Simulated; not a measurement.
BaFeO3:

```xyz
5
Lattice="4.0200 0.0000 0.0000 0.0000 4.0200 0.0000 0.0000 0.0000 4.0200" Properties=species:S:1:pos:R:3 pbc="T T T"
Ba    0.0000    0.0000    0.0000
Fe    2.0100    2.0100    2.0100
O     2.0100    0.0000    2.0100
O     0.0000    2.0100    2.0100
O     2.0100    2.0100    0.0000
```

```yaml
Program: an electronic-structure code
Task: relaxation of cell and atoms
Functional: PBEsol
Potentials_or_basis: built-in PAW
Cutoff: "420 eV (not typed: the program's choice for these potentials)"
k_mesh: 7 × 7 × 7
Occupations: fermi-dirac, width 0.05 eV
Spin: collinear spin, ferromagnetic start
Starting_moments: "[0.0, 3.0, 0.0, 0.0, 0.0] μB"
```

At the start: volume 12.99 Å³/atom.

**Question.** How do energy, volume and symmetry change on relaxing?

**Answer.** It ends after 7 steps and the volume is 11.82 Å³/atom (-9.0 %); space group Pm-3m (No. 221, to 0.05 Å); moment 3.76 μB per cell.

Step by step:
| step | energy change (eV) | largest force (eV/Å) | volume (Å³) |
| --- | --- | --- | --- |
| 1 | 0.0000 | 0.0000 | 64.96 |
| 2 | -0.2514 | 0.0000 | 59.97 |
| 3 | -0.2584 | 0.0000 | 59.19 |
| 4 | -0.2581 | 0.0000 | 59.28 |
| 5 | -0.2435 | 0.0000 | 59.28 |
| 6 | -0.2444 | 0.0000 | 59.11 |
| 7 | -0.2440 | 0.0000 | 59.11 |

Final structure:
```
Ba Fe O
1.0
     3.89550    0.00000    0.00000
     0.00000    3.89550    0.00000
     0.00000    0.00000    3.89550
Ba Fe O
1 1 3
Direct
  0.00000 0.00000 0.00000
  0.50000 0.50000 0.50000
  0.50000 0.00000 0.50000
  0.00000 0.50000 0.50000
  0.50000 0.50000 0.00000
```

Caveat: the plane-wave basis is chosen anew once the cell has moved, so the energies of steps on either side of that aren't comparable; the pressure holds a Pulay correction of +0.7 GPa for the finite cutoff; a cell with one magnetic atom can't hold antiferromagnetic order, which such compounds often take; the PAW data sets come from PBE, with cores solved anew for the run's functional, which leaves a small shift of forces and pressure.

Cost: a run of the PBEsol cell relaxation behind this (5 atoms in its input) needed 38 s of wall time on one thread of Intel Xeon at 2.3 GHz, with a peak memory of 0.45 GiB. Launch command: `dft run input.yaml --threads 1 --pin off --max-ram 3584MiB --backend cpu --events-out ev --progress --plain --runs-dir out`. The host was shared with other jobs. The program was a development build.
